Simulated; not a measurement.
## Notes on ScCuO₂

```
Cu Sc O
1.0
     3.19477    0.00000    0.00000
    -1.59738    2.76675    0.00000
     0.00000    0.00000   11.28820
Cu Sc O
2 2 4
Direct
  0.33330 0.66670 0.25000
  0.66660 0.33330 0.75000
  0.00000 0.00000 0.00000
  0.00000 0.00000 0.50000
  0.33330 0.66670 0.08976
  0.66660 0.33330 0.58976
  0.33330 0.66670 0.41024
  0.66670 0.33340 0.91024
```

Level: r2SCAN, with U_eff = 2.11 eV on Cu d (all-electron-ortho-atomic projectors), no spin polarisation; 500 eV; 9×9×3 Γ-centred mesh; gaussian occupations (width 0.2935 eV); the program, fixed geometry.

(1) Which orbitals make up the band edges?

(2) What is the band gap?

(3) Where is the largest force?

(4) Is the cell too large or too small?

Origin: a database entry at a rescaled volume. Caveats: wide smearing.

Results:

(1) Within 0.7 eV of the edges, the states project mainly on Cu d (64 %) and O p (21 %) below the gap and on Sc d (51 %) and Cu s (15 %) above it.

(2) The gap is 2.90 eV, indirect (the least direct gap found is 2.93 eV).

(3) The largest is on O6 (and as large on other atoms): 0.21 eV/Å, components (0.00, 0.00, -0.21). It makes 180° with the line to a nearest neighbour, Cu2 at 1.81 Å, pointing away from it.

(4) The pressure is 3.6 GPa (compression positive), so with the atoms held at these fractions the cell would first expand. The principal stresses 2.4, 2.4, 5.9 GPa differ, so its shape would change too.

The run behind this (8 atoms in its input) needed 2.5 min (wall time) on one thread (processor not recorded). Command: `dft run input.yaml --threads 1 --pin off --max-ram 2560MiB --backend cpu --events-out ev --progress --plain --runs-dir out`. The program was a development build.
